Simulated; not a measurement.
Crystal: SiO2.

```
Si O
1.0
     4.23317    0.00000    0.00000
     0.00000    4.23317    0.00000
     0.00000    0.00000    2.69349
Si O
2 4
Direct
  0.00000 0.00000 0.00000
  0.50000 0.50000 0.50000
  0.80684 0.19316 0.50000
  0.30684 0.30684 0.00000
  0.19316 0.80684 0.50000
  0.69316 0.69316 0.00000
```

The cell comes from a database or a generator and needn't be the stable form of this composition.

Base run:

* Program: an electronic-structure code
* Functional: r2SCAN
* Potentials or basis: all-electron LAPW, scalar-relativistic
* Cutoff: 412 eV (chosen from the basis error)
* Basis error allowed: 0.002 eV/atom
* k mesh: 6 × 6 × 10
* Occupations: fermi-dirac, width 0.05 eV
* Spin: no spin polarisation

Its results: band gap on the k mesh 5.98 eV, direct; pressure -9.6 GPa; largest force 0.118 eV/Å.

Q: After a change of settings the same cell gave: band gap on the k mesh 5.00 eV, direct; pressure -6.7 GPa; largest force 0.045 eV/Å. Which change was it?
A. functional from r2SCAN to PBEsol
B. functional from r2SCAN to PBE
C. functional from r2SCAN to LDA

A: A.

r2SCAN gives the wider gap, since meta-GGAs in the generalised Kohn-Sham scheme recover part of the derivative discontinuity.

Wall time of the runs with 6 atoms in the input: LDA band structure, 14 s; PBE band structure, 14 s; r2SCAN band structure, 15 s; PBEsol band structure, 18 s. They ran on 4 threads of AMD EPYC 7R43 (Zen 3). This isn't a like-for-like benchmark. The hosts were shared, and the program was a development build.
